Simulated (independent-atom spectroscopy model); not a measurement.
**SbAsO₄: neutron scattering length density**

Material: SbAsO₄, density 4.923 g/cm³ (from a cell in the Crystallography Open Database). Computed from tabulated neutron scattering lengths and cross sections; absorption goes as the wavelength, and magnetic scattering is left out.

Input settings:

```yaml
task: "neutron"
elements: ["Sb", "As", "O"]
counts: [1, 1, 4]
density: 4.923   # g/cm^3
wavelength: 6.0   # A
hydrogen: "none present"
```

Wavelength 6 Å.

```
Scattering length density                                : 4.02 × 10⁻⁶ Å⁻²
Critical q                                               : 0.0142 Å⁻¹
Absorption coefficient                                   : 0.357 cm⁻¹
Incoherent coefficient                                   : 0.000682 cm⁻¹
N × coherent cross section (no crystal structure)        : 0.299 cm⁻¹
1/e length, absorption and incoherent                    : 27.9 mm
X-ray scattering length density at Cu Kα (rₑNΣf₁, Henke) : 36.9 × 10⁻⁶ Å⁻²
```
